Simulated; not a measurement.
**In$_{2}$Pt: course of a relaxation**

Computed with DFT r2SCAN, scalar-relativistic, plane waves, PAW. Run with 500 eV cutoff, 12×12×12 k-mesh, Gaussian smearing of 0.10 eV, no spin polarisation.

What was changed: relaxed at 3 GPa.

Spin–orbit coupling is left out, which can shift energies with elements as heavy as these.

Command:

```bash
dft run input.yaml --threads 1 --pin off --max-ram 1331MiB --backend cpu --events-out ev --progress --plain --runs-dir out
```

Input:

```yaml
crystal:
  lattice:
    - [0.0, 3.17211781, 3.17211781]
    - [3.17211781, 0.0, 3.17211781]
    - [3.17211781, 3.17211781, 0.0]
  atoms:
    - { symbol: In, position: [0.25, 0.25, 0.25] }
    - { symbol: In, position: [0.75, 0.75, 0.75] }
    - { symbol: Pt, position: [0.0, 0.0, 0.0] }
basis:
  ecutwfc: 500
kpoints:
  mp_grid: { grid: [12, 12, 12] }
hamiltonian:
  xc: r2scan
scf:
  occupations: { method: gaussian, width: 0.1 }
output:
  forces: true
  stress: true
  eigenvalues: true
relax:
  adjacent_minimum: "off"
  f_tol: 0.008
  max_steps: 50
  cell: { stress_tol: 0.08, p_target: 3.0 }
```

F is the free energy. Steps run on the plane waves of an earlier cell, but the last one, and at times one on the way, on a freshly chosen basis, so a repeated geometry can differ a little in energy. The relaxation lowers the enthalpy F + PV at the target pressure, so F itself can rise.

Steps:

```
step F − F(1) (eV) largest force component (eV/Å) V (Å³/atom) P (GPa)
   1         0.0000                           0.000       21.279     3.28
   2        -0.0072                           0.000       21.414     2.50
   3        -0.0028                           0.000       21.327     3.00
   4        -0.0028                           0.000       21.327     3.00
```

Relaxed structure:

```
CELL_PARAMETERS angstrom
0.00000 3.17450 3.17450
3.17450 0.00000 3.17450
3.17450 3.17450 0.00000
ATOMIC_POSITIONS crystal
In 0.25000 0.25000 0.25000
In 0.75000 0.75000 0.75000
Pt 0.00000 0.00000 0.00000
```

Symmetry: Fm-3m, No. 225, cubic system. The conventional cell has a = 6.349 Å, b = 6.349 Å, c = 6.349 Å, α = 90.00°, β = 90.00°, γ = 90.00°. In (site symmetry -43m) has 4 Pt at 2.75 Å as nearest neighbours. Around Pt (site symmetry m-3m) lie 8 In at 2.75 Å.

The run converged. The run took of the order of 80 core-seconds.